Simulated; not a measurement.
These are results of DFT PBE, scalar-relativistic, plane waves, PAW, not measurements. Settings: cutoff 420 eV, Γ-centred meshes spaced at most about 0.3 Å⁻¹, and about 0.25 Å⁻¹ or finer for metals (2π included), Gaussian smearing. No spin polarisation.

These are static total energies at zero pressure.

**Question.** Which of these relaxed structures of Ti3Al is the lowest in energy?
A.

```cif
data_structure
_symmetry_space_group_name_H-M 'Pm-3m'
_symmetry_Int_Tables_number 221
_cell_length_a 4.0510
_cell_length_b 4.0510
_cell_length_c 4.0510
_cell_angle_alpha 90.000
_cell_angle_beta 90.000
_cell_angle_gamma 90.000
_cell_volume 66.48
loop_
_atom_site_label
_atom_site_type_symbol
_atom_site_symmetry_multiplicity
_atom_site_Wyckoff_symbol
_atom_site_fract_x
_atom_site_fract_y
_atom_site_fract_z
_atom_site_occupancy
Ti1 Ti 3 d 0.00000 0.50000 0.00000 1
Al1 Al 1 b 0.50000 0.50000 0.50000 1
```

B.

```cif
data_structure
_symmetry_space_group_name_H-M 'Pm-3n'
_symmetry_Int_Tables_number 223
_cell_length_a 5.1194
_cell_length_b 5.1194
_cell_length_c 5.1194
_cell_angle_alpha 90.000
_cell_angle_beta 90.000
_cell_angle_gamma 90.000
_cell_volume 134.17
loop_
_atom_site_label
_atom_site_type_symbol
_atom_site_symmetry_multiplicity
_atom_site_Wyckoff_symbol
_atom_site_fract_x
_atom_site_fract_y
_atom_site_fract_z
_atom_site_occupancy
Ti1 Ti 6 c 0.50000 0.25000 0.00000 1
Al1 Al 2 a 0.50000 0.50000 0.50000 1
```

**Answer.** A. The other, B, lies 44 meV/atom higher. Forms: A Cu3Au (L1_2) type, Pm-3m; B A15 type, Pm-3n. Counting all near atoms (those within 1.25 times the shortest distance at each site; a plus sign parts nearer from farther groups): A has Ti 12, Al 12; B has Ti 2+12, Al 12. Both come from invented guesses. Shaken at random and relaxed again, A came back. The lowest form computed isn't among them: it has the Ni3Sn (D0_19) type, space group P6_3/mmc (No. 194), 16.7 Å³/atom, is reached from a cell as deposited in COD and lies 18 meV/atom below the best shown.

Cells without such a test can be saddle points. Some structure types and database cells were kept out of the candidates from the start, so a known form may be missing.
